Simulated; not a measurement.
Input and command of a calculation (plane waves; scalar-relativistic PAW potentials unless the input names others):

```yaml
crystal:
  lattice:
    - [4.110733319, 0.0, 0.0]
    - [0.0, 4.110733319, 0.0]
    - [0.0, 0.0, 4.2161367374]
  atoms:
    - { symbol: W, position: [0.5, 0.5, 0.0] }
    - { symbol: W, position: [0.0, 0.5, 0.5] }
    - { symbol: W, position: [0.5, 0.0, 0.5] }
    - { symbol: "N", position: [0.5, 0.5, 0.5] }
    - { symbol: "N", position: [0.5, 0.0, 0.0] }
    - { symbol: "N", position: [0.0, 0.5, 0.0] }
    - { symbol: "N", position: [0.0, 0.0, 0.5] }
basis:
  ecutwfc: 420
kpoints:
  mp_grid: { grid: [10, 10, 10] }
hamiltonian:
  xc: pbe
scf:
  occupations: { method: gaussian, width: 0.15 }
  max_iter: 50
output:
  forces: true
  eigenvalues: true
  stress: true
ENCUT: 0.3
```

```bash
dft run input.yaml --threads 2 --pin off --max-ram 5120MiB --backend cpu --events-out ev --progress --plain --runs-dir out
```

Problem. What is wrong with this input?

Solution. The program refuses it, because of a keyword of another program (ENCUT: not typed → 0.3). Without that key it is accepted.

Abridged log:
```
Error: YAML parse error: error: line 27 column 1: unknown field `ENCUT`, expected one of crystal, accuracy, basis, kpoints, hamiltonian, magnetization, projection, total_charge, correlation, batch, efield, external_charges, scf, relax, neb, saddle, md, ramp, phonons, dielectric, real_time, elastic, magnetic_configurations, gw, evaluate, workflow, output, checkpoint, execution
  --> <input>:27:1
   |
25 |   eigenvalues: true
26 |   stress: true
27 | ENCUT: 0.3
   | ^ unknown field `ENCUT`, expected one of crystal, accuracy, basis, kpoints, hamiltonian, magnetization, projection, total_charge, correlation, batch, efield, external_charges, scf, relax, neb, saddle, md, ramp, phonons, dielectric, real_time, elastic, magnetic_configurations, gw, evaluate, workflow, output, checkpoint, execution
```